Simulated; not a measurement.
What does this script print? It uses the Python package of the program (0.2.0).

`cd2tese.py`
```python
"""Density of Cd2TeSe less that of its sublattices."""

import dft as az
import numpy as np

VECTORS = np.array([
    [4.499852, 0.0, 0.0],
    [0.0, 4.499852, 0.0],
    [0.0, 0.0, 6.326433],
])
SITES = [
    ("Cd", (0.5, 0.0, 0.767685)),
    ("Cd", (0.0, 0.5, 0.232315)),
    ("Te", (0.0, 0.0, 0.5)),
    ("Se", (0.5, 0.5, 0.0)),
]


def crystal_on(cell):
    crystal = az.Crystal(lattice=az.Lattice.of(cell))
    for symbol, position in SITES:
        crystal = crystal.atom(symbol, position)
    return crystal


def main() -> None:
    # one cutoff and one grid for all runs, so that the fields can be subtracted
    def solve(crystal):
        return (
            crystal.calculation()
            .functional("lda")
            .occupations("fermi_dirac", width=0.05)  # fractional filling near the Fermi level
            .scf(tolerance=1e-10, max_iterations=85)
            .basis(460, grid_basis="typed")  # a bare number is in eV
            .kpoints(4, 4, 4)
            .density()  # keep the density on its grid
            .run(threads=1)
        )


    whole = solve(crystal_on(VECTORS))
    difference = whole.density().channels[0].density_e_per_ang3.copy()
    binding = whole.report["free_energy_ev"]
    for element in ["Cd", "Te", "Se"]:
        part = az.Crystal(lattice=az.Lattice.of(VECTORS))
        for symbol, position in SITES:
            if symbol == element:
                part = part.atom(symbol, position)
        alone = solve(part)
        difference -= alone.density().channels[0].density_e_per_ang3
        binding -= alone.report["free_energy_ev"]
        print(f"{element} sublattice: {alone.report['n_electrons']:g} electrons, {alone.report['n_iterations']} iterations")

    voxel = abs(np.linalg.det(VECTORS)) / difference.size
    print(f"energy of the crystal less its unpolarised sublattices: {binding / len(SITES):.4f} eV/atom")
    print(f"net charge of the difference {difference.sum() * voxel:.5f} e, charge rearranged {0.5 * np.abs(difference).sum() * voxel:.3f} e")
    print(f"extremes {difference.min():.4f} and {difference.max():.4f} e/A^3")
    for (symbol, position) in SITES:
        index = tuple(int(round(p * n)) % n for p, n in zip(position, difference.shape))
        print(f"  change of the pseudo-density at the grid point nearest {symbol}: {difference[index]:+.4f} e/A^3")


if __name__ == "__main__":
    main()
```

```console
$ python cd2tese.py
Cd sublattice: 40 electrons, 9 iterations
Te sublattice: 16 electrons, 11 iterations
Se sublattice: 16 electrons, 11 iterations
energy of the crystal less its unpolarised sublattices: -2.6161 eV/atom
net charge of the difference 0.00000 e, charge rearranged 0.799 e
extremes -0.1188 and 0.0894 e/A^3
  change of the pseudo-density at the grid point nearest Cd: -0.1188 e/A^3
  change of the pseudo-density at the grid point nearest Cd: -0.1188 e/A^3
  change of the pseudo-density at the grid point nearest Te: +0.0268 e/A^3
  change of the pseudo-density at the grid point nearest Se: -0.0289 e/A^3
```

What to keep in mind:
- Densities and potentials on the grid are those of the valence electrons, and inside the cores they hang on the potentials used.
- This cell is a computed structure, which may not be the phase found in nature.
- Charge moved counts every rearrangement, bonding and polarisation too, and is no transfer between atoms; the bare sublattices are artificial references. Values near the nuclei depend on the potentials.
- Timing: 13 s on 1 thread of Arm Neoverse V2, on a shared host, peak memory 0.44 GiB.
